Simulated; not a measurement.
Starting structure, 1 CHCl3 a cell, flat, over a hollow Sb-Ga-Sb site (GaSb, F-43m (No. 216), (1 1 0) face):

```yaml
crystal:
  lattice:
    - [8.66808, 0.00000, 0.00000]
    - [0.00000, 6.12926, 0.00000]
    - [0.00000, 0.00000, 26.20316]
  atoms:
    - { symbol: Ga, position: [0.25000, 0.50000, 0.30531] }
    - { symbol: Ga, position: [0.75000, 0.50000, 0.30531] }
    - { symbol: Sb, position: [0.50000, 0.25000, 0.30531] }
    - { symbol: Sb, position: [0.00000, 0.25000, 0.30531] }
    - { symbol: Ga, position: [0.50000, 0.00000, 0.38801] }
    - { symbol: Ga, position: [0.00000, 0.00000, 0.38801] }
    - { symbol: Sb, position: [0.75000, 0.75000, 0.38801] }
    - { symbol: Sb, position: [0.25000, 0.75000, 0.38801] }
    - { symbol: Ga, position: [0.75000, 0.50812, 0.47610] }
    - { symbol: Ga, position: [0.25000, 0.50812, 0.47610] }
    - { symbol: Sb, position: [0.00000, 0.25764, 0.47052] }
    - { symbol: Sb, position: [0.50000, 0.25764, 0.47052] }
    - { symbol: Ga, position: [0.00000, 0.94064, 0.53803] }
    - { symbol: Ga, position: [0.50000, 0.94064, 0.53803] }
    - { symbol: Sb, position: [0.25000, 0.72275, 0.56536] }
    - { symbol: Sb, position: [0.75000, 0.72275, 0.56536] }
    - { symbol: Cl, position: [0.19320, 0.47401, 0.67153] }
    - { symbol: C, position: [0.00000, 0.46204, 0.64891] }
    - { symbol: Cl, position: [0.91072, 0.21945, 0.67153] }
    - { symbol: Cl, position: [0.89608, 0.69268, 0.67153] }
    - { symbol: H, position: [0.00000, 0.46204, 0.60657] }
```

These are results of DFT PBE+D3(BJ), scalar-relativistic, plane waves, PAW, not measurements. Plane waves to 420 eV, a k mesh through Γ of 2×3×1 on the computed 21-atom cell and Gaussian smearing (0.10 eV); no spin polarisation. The cell repeats along c with a dipole correction in the vacuum.

Atoms 1, 2, 3, 4, 5, 6, 7, 8 (counted from 1) are held. The cell is fixed. Force threshold 0.04 eV/Å.

Task: Where does it end?

Result: The energy falls by 0.688 eV in 22 steps, to:

```yaml
crystal:
  lattice:
    - [8.66808, 0.00000, 0.00000]
    - [0.00000, 6.12926, 0.00000]
    - [0.00000, 0.00000, 26.20316]
  atoms:
    - { symbol: Ga, position: [0.25000, 0.50000, 0.30531] }
    - { symbol: Ga, position: [0.75000, 0.50000, 0.30531] }
    - { symbol: Sb, position: [0.50000, 0.25000, 0.30531] }
    - { symbol: Sb, position: [0.00000, 0.25000, 0.30531] }
    - { symbol: Ga, position: [0.50000, 0.00000, 0.38801] }
    - { symbol: Ga, position: [0.00000, 0.00000, 0.38801] }
    - { symbol: Sb, position: [0.75000, 0.75000, 0.38801] }
    - { symbol: Sb, position: [0.25000, 0.75000, 0.38801] }
    - { symbol: Ga, position: [0.74995, 0.50812, 0.47575] }
    - { symbol: Ga, position: [0.24933, 0.50867, 0.47596] }
    - { symbol: Sb, position: [0.99958, 0.25713, 0.47049] }
    - { symbol: Sb, position: [0.49974, 0.25919, 0.47018] }
    - { symbol: Ga, position: [0.99778, 0.94690, 0.54012] }
    - { symbol: Ga, position: [0.50449, 0.94517, 0.53798] }
    - { symbol: Sb, position: [0.25262, 0.73086, 0.56364] }
    - { symbol: Sb, position: [0.74911, 0.71810, 0.56537] }
    - { symbol: Cl, position: [0.24682, 0.14078, 0.68804] }
    - { symbol: C, position: [0.11106, 0.31475, 0.65842] }
    - { symbol: Cl, position: [0.94661, 0.16048, 0.63605] }
    - { symbol: Cl, position: [0.05024, 0.52822, 0.69883] }
    - { symbol: H, position: [0.16489, 0.38863, 0.62459] }
```

The end is the local minimum or symmetric point that this start leads to. The slab is only 6.5 Å thick, so the energy isn't converged with thickness.

Cost: 1 run of about 54 core-minutes, on Arm Neoverse V1 (shared hosts).